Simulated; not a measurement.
BaAlSiH:

```xyz
4
Lattice="4.3342 0.0000 0.0000 -2.1671 3.7536 0.0000 0.0000 0.0000 5.2626" Properties=species:S:1:pos:R:3 pbc="T T T"
Ba    0.0000    0.0000    0.0023
Si    0.0000    2.5024    2.8539
Al    2.1671    1.2512    2.4484
H     2.1671    1.2512    0.7100
```

The cell comes from a database or a generator and needn't be the stable form of this composition.

A run of the program on this cell left the log below. Logs are shortened: lines on timing, memory, paths and dates and some standing lists are left out, and cuts for length are marked.

```text
Warning: RAYON_NUM_THREADS=2 ignored (pool sized by the plan → 2); use --threads N
Engine: dft, x86_64-unknown-linux-gnu
Pseudopotentials: kind: paw
Pseudopotential: Ba, paw, valence charge 10, recommended cutoff 420 eV (normal), Ba.paw
Pseudopotential: Si, paw, valence charge 4, recommended cutoff 420 eV (normal), Si.paw
Pseudopotential: Al, paw, valence charge 3, recommended cutoff 420 eV (normal), Al.paw
Pseudopotential: H, paw, valence charge 1, recommended cutoff 420 eV (normal), H.paw
Functional definition: revPBE
  parameter kappa = 1.245
  parameter beta = 0.06672455060314922
  exchange = pbe_x(kappa = kappa, mu = beta*pi^2/3)
  correlation = pbe_c(beta = beta)
Crystal: 4 atoms, lattice volume = 85.615 Å³
Basis set: ecut = 420 eV, 1691 PW (Γ), exchange–correlation on 60×60×72 points (8 copies of the dense FFT grid, shifted against one another)
Bands: 13, of which v1, the nominal top of the filled ones, is band 9 counted from 1 (8 counted from 0)
Symmetry: 6 space group operations
Space group: P3m1 (ITA 156), of the structure as read, at distance tolerance 4.4e-5 Å
k-points: 32 of 245 (time reversal used)
Non-local potential: Ba, projectors of the file, l = 0: 3, l = 1: 2, l = 2: 2, l = 3: 2
Non-local potential: Si, projectors of the file, l = 0: 2, l = 1: 2, l = 2: 2
Non-local potential: Al, projectors of the file, l = 0: 2, l = 1: 2, l = 2: 1
Non-local potential: H, projectors of the file, l = 0: 2, l = 1: 1
PAW form: soft (Blöchl's): semilocal exchange-correlation on the pseudo side does not see the compensation charge
PAW frozen core: Ba, regenerated for the run's functional, and the local potential with it (the file was generated under x = pbe(κ = 0.804, μ = 0.2195149727645171), c = pbe(β = 0.06672455060314922))
PAW frozen core: Si, regenerated for the run's functional, and the local potential with it (the file was generated under x = pbe(κ = 0.804, μ = 0.2195149727645171), c = pbe(β = 0.06672455060314922))
PAW frozen core: Al, regenerated for the run's functional, and the local potential with it (the file was generated under x = pbe(κ = 0.804, μ = 0.2195149727645171), c = pbe(β = 0.06672455060314922))
PAW one-centre angular grid: Ba, 194 points (default); XC on 64 Gauss nodes
PAW one-centre angular grid: Si, 110 points (default); XC on 64 Gauss nodes
PAW one-centre angular grid: Al, 110 points (default); XC on 64 Gauss nodes
PAW one-centre angular grid: H, 110 points (default); XC on 64 Gauss nodes
Initial density: superposition of atomic densities (neutral atoms: chi_scale 0, normalization atom), corrected by the library's trained network
[... 88 lines left out ...]
SCF converged after 4 iterations
Free energy (F): -7151.746767 eV
Harris-Foulkes:  -7151.746767 eV  (|F-HF|=7.37e-11)
Internal energy: -7151.746760 eV  (E = F + TS)
E sigma→0 (E₀):  -7151.746763 eV
Entropy (-TS):   -0.000007 eV (-0.002 meV/atom)
Fermi energy:    7.073611 eV
--- Per-component energies (eV) ---
  E_band       = -42.196623
  E_kinetic    = 244.023220
  E_local      = -326.680934  (includes V_loc(G=0)·N_el)
  E_nonlocal   = 93.218743
  E_hartree    = 105.666771
  E_xc         = -272.215313
  E_vxc        = -222.501298  (∫ρ·V_xc dr)
  E_paw        = -6216.982986  (= ΣΔE_a)
  E_vpaw       = -41.588684  (= ΣTr[D̂ρ^β])
  E_aug_tail   = -0.001224  (compensation charges beyond the density's cutoff)
  E_ewald      = -778.706559
  E_core_change = -0.068477  (= ΣΔE_core)
  E_smearing   = -0.000007  (= −TS)
  E_closure    = 0.000000  (closes the sum)
  Σ components = -7151.746767   (vs F -7151.746767, Δ=0.00e0)
--- Forces (eV/Å), atoms counted from 1 ---
  atom   1  Ba     0.00000000     0.00000000     0.00028120
  atom   2  Si     0.00000000     0.00000000    -0.00162566
  atom   3  Al     0.00000000    -0.00000000     0.00245576
  atom   4  H     -0.00000000     0.00000000    -0.00111627
  max |Σ_I F_I| component: 4.97e-6 eV/Å
--- Stress (GPa, compression-positive) ---
        0.001674       0.000000       0.000000
        0.000000       0.001674       0.000000
       -0.000000       0.000000       0.008573
  P = ⅓ Tr σ = 0.0040 GPa (0.040 kbar)
--- Band table (eV; the first three rows and the last of 32) ---
  k-point 0: bands = ["-20.5293", "-5.9018", "-5.5636", "-5.5636", "-1.8402", "2.6930", "6.0210", "6.3468", "6.3468", "8.1317", "9.8676", "9.8676", "10.9208"]
  k-point 1: bands = ["-20.5284", "-5.9779", "-5.5613", "-5.5613", "-1.5982", "2.3675", "6.2361", "6.4367", "6.4367", "8.2886", "9.2628", "9.2628", "10.2944"]
  k-point 2: bands = ["-20.5270", "-6.0915", "-5.5576", "-5.5576", "-1.1493", "1.8060", "6.6085", "6.6085", "6.6287", "8.5404", "8.7482", "8.7482", "9.5783"]
  k-point 31: bands = ["-20.4790", "-6.0630", "-5.8645", "-5.8368", "-0.0106", "1.2461", "3.8027", "4.5806", "6.2727", "9.9406", "10.2018", "10.6585", "11.1097"]
--- Relaxed structure (7 steps of the walk, 5 accepted, 1 SCFs on fresh bases) ---
  F+E_penalty+E_count = -7151.74676661 eV   max|allowed force component| = 2.457e-3 eV/Å   (the final SCF, on the basis selected at the relaxed cell)
  cell:  # Å, volume = 86.7020 Å³
    - [4.352869730942933, -2.52526783322453e-34, 4.0134746331194785e-18]
    - [-2.1764348654714665, 3.769695766360914, -2.0067373165597392e-18]
    - [4.8730988066953355e-18, 0.0, 5.283809888280412]
  atoms:
    - { symbol: Ba, position: [-3.229651490509778e-17, -1.850371707600889e-17, 0.0010664821626069252] }
    - { symbol: Si, position: [0.3333333333333334, 0.666666666666667, 0.5445230458596144] }
    - { symbol: Al, position: [0.6666666666666667, 0.3333333333333334, 0.4640681306325232] }
    - { symbol: H, position: [0.6666666666666667, 0.3333333333333334, 0.13324334134525517] }
```

Q: What input gives this log?

A: Relaxation of cell and atoms with revPBE, no spin polarisation. The files as run (others can give the same):

input.yaml
```yaml
crystal:
  lattice:
    - [4.3342275204, 0.0, 0.0]
    - [-2.1671137602, 3.7535511384, 0.0]
    - [0.0, 0.0, 5.262552]
  atoms:
    - { symbol: Ba, position: [0.0, 0.0, 0.000436] }
    - { symbol: Si, position: [0.3333333333, 0.6666666667, 0.542307] }
    - { symbol: Al, position: [0.6666666667, 0.3333333333, 0.465248] }
    - { symbol: H, position: [0.6666666667, 0.3333333333, 0.13491] }
hamiltonian:
  xc: revpbe
  pseudopotentials: { kind: paw }
kpoints:
  mp_grid: { grid: [7, 7, 5] }
scf:
  occupations: { method: fermi_dirac, width: 0.05 }
output:
  forces: true
  stress: true
  eigenvalues: true
relax:
  f_tol: 0.01
  max_steps: 40
  cell: { stress_tol: 0.05 }
```

Potentials or basis: built-in PAW.
Launch:
```console
$ dft run input.yaml --threads 2 --pin off --max-ram 5632MiB --backend cpu --events-out ev --progress --plain --runs-dir out
```

Caveat: odd divisions of the mesh miss points on the zone boundary, where band edges often lie, so the gap on the mesh can be too wide; the plane-wave basis is chosen anew once the cell has moved, so the energies of steps on either side of that aren't comparable; spin-orbit coupling is left out, which moves the levels of the heavy elements; the PAW data sets come from PBE, with cores solved anew for the run's functional, which leaves a small shift of forces and pressure.

Cost: the revPBE cell relaxation behind this (4 atoms in its input) took 20 s of wall time on 2 threads of Intel Xeon Platinum 8259CL (Skylake/Cascade Lake), with a peak memory of 0.48 GiB. The host was shared, and the program was a development build.
